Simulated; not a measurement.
## Run times of several calculations on Cu2O with Li replacing Cu

Cu2O with Li replacing Cu, neutral cell. Cell: 48 atoms, space group R-3m, a = 8.520 Å, b = 8.520 Å, c = 8.520 Å, α = 90.00°, β = 90.00°, γ = 90.00°.

All runs are DFT with the program on 4 threads of Arm Neoverse V2 (aarch64; 8 cores open to the job, memory cap 8.0 GiB, no GPU), a shared host.

Problem. Rank the runs by wall time, shortest first.
A. single point at relaxed positions, r2SCAN, 500 eV, 2×2×2 k-points, smearing 0.01 eV
B. relaxation of the ions, PBE, 420 eV, 2×2×2 k-points, smearing 0.01 eV
C. single point, PBE, 420 eV, 2×2×2 k-points, smearing 0.01 eV

Solution. C (51 s, 4.1 GiB), A (86 s, 6 GiB), B (2 min, 5 GiB).
